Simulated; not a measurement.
# ThAs: a single-point run

Wanted: a converged single-point run for ThAs, and a check of what comes out. The structure is shown as the input types it.

Program: an electronic-structure code. Level of theory: DFT, PBE, PAW with the program's default frozen-core files, scalar-relativistic. These are calculated values, not measurements.

**1. The starting structure**

Symmetry: Fm-3m, No. 225, cubic system. Conventional cell: a = 5.851 Å, b = 5.851 Å, c = 5.851 Å, α = 90.00°, β = 90.00°, γ = 90.00°. Around Th (site symmetry m-3m) lie 6 As at 2.93 Å. As (site symmetry m-3m) has 6 Th at 2.93 Å as nearest neighbours.

Structure file:

```
Th As
1.0
     0.00000    2.92556    2.92556
     2.92556    0.00000    2.92556
     2.92556    2.92556    0.00000
Th As
1 1
Direct
  0.00000 0.00000 0.00000
  0.50000 0.50000 0.50000
```

**2. Running it**

input.yaml

```yaml
crystal:
  lattice:
    - [0.0, 2.9255626535, 2.9255626535]
    - [2.9255626535, 0.0, 2.9255626535]
    - [2.9255626535, 2.9255626535, 0.0]
  atoms:
    - { symbol: Th, position: [0.0, 0.0, 0.0] }
    - { symbol: As, position: [0.5, 0.5, 0.5] }
kpoints:
  mp_grid: { grid: [11, 11, 11] }
scf:
  occupations: { method: fermi_dirac, width: 0.08 }
  max_iter: 60
hamiltonian:
  xc: pbe
  pseudopotentials: { kind: paw }
output:
  forces: true
  stress: true
  eigenvalues: true
  efg: { contact_densities: true }
magnetization:
  spin_polarized: true
  initial_magnetization: 7
```

Started as:

```sh
> dft run input.yaml --threads 1 --pin off --max-ram 2048MiB --backend cpu --events-out ev --progress --plain --runs-dir out
```

**Question.** How will this run end, and is anything wrong with its input?

The run converged and reported no error, with warnings (given moment on shells, gradients without spin orbit, seeded moment not kept). Its log warns: «where an SCF of this run starts from atoms to list the orders of its open shells, Th (site 0, from 0) starts with 0.37 μB on its 5f shell and 1.63 μB on its 6d shell ...»

The suspect setting: magnetization.spin_polarized is true; magnetization.initial_magnetization is 7. What could go wrong: unrealistic starting moment. The run ends with a total moment of 0.00 μB. It still converged here, which does not make the setting sound.

The test: delete magnetization.spin_polarized and magnetization.initial_magnetization (the default then holds).

Timing: of two timed runs behind this (inputs of 2 atoms), the shorter took 2.9 s of wall time and the longer 6.3 s, on one thread of AMD EPYC 9R45 (Zen 5). The hosts were shared with other jobs. The program was a development build.
